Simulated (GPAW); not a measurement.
Runs of GPAW 26.7.0 on ZrS2. Symmetry: P-3m1, No. 164, trigonal system. Conventional cell: a = 3.691 Å, b = 3.691 Å, c = 6.041 Å, α = 90.00°, β = 90.00°, γ = 120.00°. Zr (site symmetry -3m) is surrounded by 6 S at 2.57 Å. S (site symmetry 3m) has 3 Zr at 2.57 Å as nearest neighbours. The cell is a database's computed one.

| task | level | potentials or basis | cell | k mesh | cutoff (eV) | maxiter | optimizer | fmax | max steps | target pressure | mesh quality | gap on the mesh (eV) | pressure (GPa) | relaxed volume (Å³/atom) |
| --- | --- | --- | --- | --- | --- | --- | --- | --- | --- | --- | --- | --- | --- | --- |
| relaxation of cell and atoms | PBEsol | PAW data sets generated in the run's folder for this functional, pw | relaxed | 6 × 6 × 3 | 600 | 150 | FIRE | 0.02 eV/Å | 60 | - | not flagged | 0.89 | 0.0 | 22.41 |
| single point | B3LYP | GPAW PAW data sets (gpaw-data 1.2.1), pw | as given | 3 × 3 × 2 | 450 | 60 | - | - | - | - | coarse | 2.50 | - | - |
| relaxation of cell and atoms | PBEsol+D4 | PAW data sets generated in the run's folder for this functional, pw | relaxed to 10 GPa | 8 × 8 × 5 | 600 | 150 | LBFGS | 0.01 eV/Å | 100 | 10 GPa | not flagged | none | 10.0 | - |
| band structure | BLYP | PAW data sets generated in the run's folder for this functional, pw | as given | 8 × 8 × 5 | 600 | 150 | - | - | - | - | not flagged | (c) | (b) | - |
| relaxation of cell and atoms | PBEsol+D3(BJ) | PAW data sets generated in the run's folder for this functional, pw | relaxed | 8 × 8 × 5 | 600 | 150 | BFGS | 0.02 eV/Å | 60 | - | not flagged | (a) | 0.0 | 20.41 |

Alike in all rows: no spin polarisation; smearing fermi-dirac 0.05 eV.

Fill in the values left out.

(a) 0.34; (b) 3.7; (c) 1.10.

Caveats: some runs use coarse meshes; the real-space grid changes only in steps as the cell moves (some runs); an odd mesh through Γ misses points on the zone boundary, where band edges often lie (some runs); this functional lacks dispersion, which binds the layers, so the pressure and a relaxed spacing across them are unreliable (some runs); exact exchange converges slowly with the k mesh, and this mesh is small (some runs); the PAW data sets were made with another functional, which shifts forces and pressure a little (some runs); the volume moved by over 15 % at a fixed basis, so the end points are rough (some runs).

A k mesh can miss the band edges, and the runs leave out spin-orbit coupling on Zr.

A gap of «none» marks a metal or a gap under the smearing width.

Runs at the PBE level aren't shown here.

Wall time of the runs with 3 atoms in the input: BLYP band structure, 73 s; PBEsol+D3(BJ) cell relaxation, 4.5 min; PBEsol+D4 cell relaxation, 6.6 min; PBEsol cell relaxation, 12 min; B3LYP single point, 17 min. They ran on one thread of Arm Neoverse V1 or Intel Xeon Platinum 8488C (Sapphire Rapids). Each time covers all that its run computed. The hosts were shared with other jobs, which can slow a run.
